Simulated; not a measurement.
# SnO2 with carbon replacing Sn: do the settings matter for the field gradients?

Cell: a supercell of SnO2 (space group Pnnm) built from a Materials Project structure (computed, not necessarily an observed phase), with all atoms left at the host's positions.

Space group P2/m (No. 10); a = 6.8270, b = 9.7227, c = 6.8270 Å, β = 90.93°.

```
site  Wyckoff  site symmetry       x       y       z
   C       1d            2/m  0.5000  0.0000  0.0000
 Sn2       2j              2  0.5000  0.3333  0.0000
 Sn4       1c            2/m  0.0000  0.0000  0.5000
 Sn5       2k              2  0.0000  0.3333  0.5000
 Sn7       2i              2  0.0000  0.8333  0.0000
 Sn9       1b            2/m  0.0000  0.5000  0.0000
Sn10       2l              2  0.5000  0.8333  0.5000
Sn12       1h            2/m  0.5000  0.5000  0.5000
 O13       4o              1  0.6936  0.8333  0.0146
 O15       2n              m  0.6936  0.5000  0.0146
 O16       4o              1  0.1936  0.8333  0.5146
 O18       2n              m  0.1936  0.5000  0.5146
 O19       2m              m  0.5146  0.0000  0.6936
 O20       4o              1  0.5146  0.3333  0.6936
 O22       2m              m  0.0146  0.0000  0.1936
 O23       4o              1  0.0146  0.3333  0.1936
```

One atom of each set is listed; the run and its k-mesh use a cell of 36 atoms with edges of 6.83, 6.83, 9.72 Å.

Reference run. All values are calculated (DFT, PBE, plane waves and PAW, scalar-relativistic, 420 eV cutoff, Γ-centred 3×3×2 k-points, Fermi–Dirac smearing 0.01 eV), not measured.

Problem. The input is changed as follows: `scf.convergence.dr2_threshold`: not typed → 1e-11; `scf.algorithm`: not typed → density_mixing. What happens to V_zz (10²¹ V/m²) and η?

Solution. 

```json
{"site": "C", "V_zz reference": "0.41", "η reference": "0.05", "V_zz changed": "0.41", "η changed": "0.05"}
{"site": "Sn4", "V_zz reference": "5.19", "η reference": "0.86", "V_zz changed": "5.19", "η changed": "0.86"}
{"site": "Sn5", "V_zz reference": "-5.52", "η reference": "0.65", "V_zz changed": "-5.52", "η changed": "0.65"}
{"site": "Sn7", "V_zz reference": "5.12", "η reference": "0.82", "V_zz changed": "5.12", "η changed": "0.82"}
{"site": "Sn9", "V_zz reference": "-4.96", "η reference": "0.95", "V_zz changed": "-4.96", "η changed": "0.95"}
{"site": "Sn10", "V_zz reference": "-5.76", "η reference": "0.79", "V_zz changed": "-5.76", "η changed": "0.79"}
{"site": "Sn12", "V_zz reference": "-5.49", "η reference": "0.65", "V_zz changed": "-5.49", "η changed": "0.65"}
{"site": "O13", "V_zz reference": "-14.27", "η reference": "0.62", "V_zz changed": "-14.27", "η changed": "0.62"}
{"site": "O15", "V_zz reference": "-11.13", "η reference": "0.15", "V_zz changed": "-11.13", "η changed": "0.15"}
{"site": "O16", "V_zz reference": "-10.95", "η reference": "0.13", "V_zz changed": "-10.95", "η changed": "0.13"}
{"site": "O19", "V_zz reference": "-14.48", "η reference": "0.87", "V_zz changed": "-14.48", "η changed": "0.87"}
{"site": "O22", "V_zz reference": "-11.14", "η reference": "0.13", "V_zz changed": "-11.14", "η changed": "0.13"}
```

All printed values agree. The table leaves out 4 of the 16 sites, with |V_zz| up to 10.85; their tensors move by 0.01 at most along any direction. SCF iterations: 11 and 17.

On the reference run: The defect repeats with the cell of 36 atoms, so it feels its images: sites between two images don't show the values beside a lone defect, and zeros or small values of η there can come from the images' arrangement. O and Sn carry a gradient in the pure host already, so the values there aren't the defect's effect alone. Without spin–orbit coupling (the program notes it for Sn) the gradients can shift by some per cent, and by up to a factor of two, as the program warns. With a gap of 0.1 eV on this mesh, small gradients can still move by 0.1 × 10²¹ V/m² or more as the k-mesh gets denser. The neighbours have not yet relaxed around the defect (largest force 1.2 eV/Å), so a real crystal will differ.

Cost: of two timed runs behind this (inputs of 36 atoms), the shorter took 2 min of wall time and the longer 2.4 min, on one thread of Arm Neoverse V1. Launch command: `dft run input.yaml --threads 1 --pin off --max-ram 3072MiB --backend cpu --events-out ev --progress --plain --runs-dir out`. The machines were shared, and the program was a development build.
